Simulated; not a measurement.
# MgB2H8: field gradients at two levels of theory

Cell: a Materials Project structure (computed, not necessarily an observed phase).

```cif
data_MgB2H8
_symmetry_space_group_name_H-M 'Pmc2_1'
_symmetry_Int_Tables_number 26
_cell_length_a 4.3119
_cell_length_b 6.0968
_cell_length_c 8.3907
_cell_angle_alpha 90.000
_cell_angle_beta 90.000
_cell_angle_gamma 90.000
loop_
_atom_site_label
_atom_site_type_symbol
_atom_site_symmetry_multiplicity
_atom_site_Wyckoff_symbol
_atom_site_fract_x
_atom_site_fract_y
_atom_site_fract_z
Mg Mg 2 a 0.0000 0.6984 0.5006
B3 B 2 a 0.0000 0.5180 0.2449
B5 B 2 b 0.5000 0.1024 0.9788
H7 H 4 c 0.2798 0.9418 0.5668
H8 H 2 b 0.5000 0.0082 0.3599
H10 H 2 a 0.0000 0.4168 0.3722
H11 H 2 a 0.0000 0.7186 0.2557
H13 H 4 c 0.7599 0.5317 0.6762
H16 H 2 b 0.5000 0.7004 0.4427
```

One atom of each set is listed.

First run. The numbers come from a DFT calculation (PBE, plane waves and PAW, scalar-relativistic, 420 eV cutoff, Γ-centred 7×5×4 k-points, Fermi–Dirac smearing 0.02 eV).

```
site  V_zz (10²¹ V/m²)     η
  Mg             -0.34  0.71
  B3              0.34  0.65
  B5             -0.88  0.15
  H7              1.68  0.25
  H8              1.91  0.01
 H10              1.63  0.25
 H11              1.69  0.24
 H13              1.71  0.21
 H16              1.54  0.32
```

Second run. The same atoms and settings, except that the functional is r2SCAN and the cutoff is 500 eV.

(1) What does the second run give?

Answers

(1) 

```json
{"site": "Mg", "V_zz": "-0.36", "η": "0.53", "change of V_zz": "-0.02"}
{"site": "B3", "V_zz": "0.29", "η": "0.78", "change of V_zz": "-0.05"}
{"site": "B5", "V_zz": "-0.88", "η": "0.09", "change of V_zz": "0.00"}
{"site": "H7", "V_zz": "1.68", "η": "0.25", "change of V_zz": "0.00"}
{"site": "H8", "V_zz": "1.90", "η": "0.02", "change of V_zz": "-0.01"}
{"site": "H10", "V_zz": "1.63", "η": "0.25", "change of V_zz": "0.00"}
{"site": "H11", "V_zz": "1.68", "η": "0.24", "change of V_zz": "-0.01"}
{"site": "H13", "V_zz": "1.71", "η": "0.21", "change of V_zz": "0.00"}
{"site": "H16", "V_zz": "1.53", "η": "0.33", "change of V_zz": "-0.01"}
```

The largest change of V_zz is on B3, from 0.34 to 0.29. In per cent, |V_zz| changes by 0 on B, -1 to 0 on H (all sites that start above 0.5). Where |V_zz| stays above 0.1, η moves most on Mg, from 0.71 to 0.53.

The lattice is static: at room temperature BH₄ may turn and average the couplings of its hydrogen.

Of two timed runs behind this (inputs of 22 atoms), the shorter needed 37 s of wall time and the longer 78 s, on one thread of Arm Neoverse V2. Launch command: `dft run input.yaml --threads 1 --pin off --max-ram 2560MiB --backend cpu --events-out ev --progress --plain --runs-dir out`. The hosts were shared, and the program was a development build.
